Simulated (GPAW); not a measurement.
The system is MoP.

```
Mo P
1.0
     3.22300    0.00000    0.00000
    -1.61150    2.79120    0.00000
     0.00000    0.00000    3.19100
Mo P
1 1
Cartesian
  0.0000 0.0000 0.0000
  0.0000 1.8608 1.5955
```

| Property | Result |
| --- | --- |
| Program | GPAW 26.7.0 |
| Task | relaxation of cell and atoms |
| Functional | AM05 |
| Potentials or basis | PAW data sets generated in the run's folder for this functional |
| Cutoff | 600 eV |
| Basis | pw |
| k mesh | 7 × 7 × 6 |
| Occupations | fermi-dirac, width 0.05 eV |
| Spin | no spin polarisation |

At the start: pressure -5.0 GPa; volume 14.35 Å³/atom.

Q: How do energy, volume and symmetry change on relaxing?

A: Over 9 steps the energy falls by 4.9 meV/atom and the volume is 14.06 Å³/atom (-2.1 %); space group P-6m2 (No. 187, to 0.05 Å).

The path:
| step | energy change (eV) | largest force (eV/Å) | pressure (GPa) | volume (Å³) |
| --- | --- | --- | --- | --- |
| 1 | 0.0000 | 0.0000 | -5.02 | 28.71 |
| 2 | -0.0052 | 0.0000 | -3.46 | 28.51 |
| 3 | -0.0095 | 0.0000 | -0.73 | 28.19 |
| 4 | -0.0076 | 0.0000 | 2.39 | 27.85 |
| 5 | -0.0079 | 0.0000 | 2.19 | 27.87 |
| 6 | -0.0085 | 0.0000 | 1.80 | 27.91 |
| 7 | -0.0091 | 0.0000 | 1.27 | 27.97 |
| 8 | -0.0095 | 0.0000 | 0.63 | 28.04 |
| 9 | -0.0097 | 0.0000 | -0.05 | 28.11 |

Final structure:
```xyz
2
Lattice="3.2032 0.0000 0.0000 -1.6016 2.7741 0.0000 0.0000 0.0000 3.1637" Properties=species:S:1:pos:R:3 pbc="T T T"
Mo    0.0000    0.0000    0.0000
P     0.0000    1.8494    1.5819
```

Caveat: the real-space grid changes only in steps as the cell moves.

Time and hardware: the AM05 cell relaxation behind this (2 atoms in its input) needed 74 s of wall time on one thread of Arm Neoverse V2. The host was shared with other jobs.
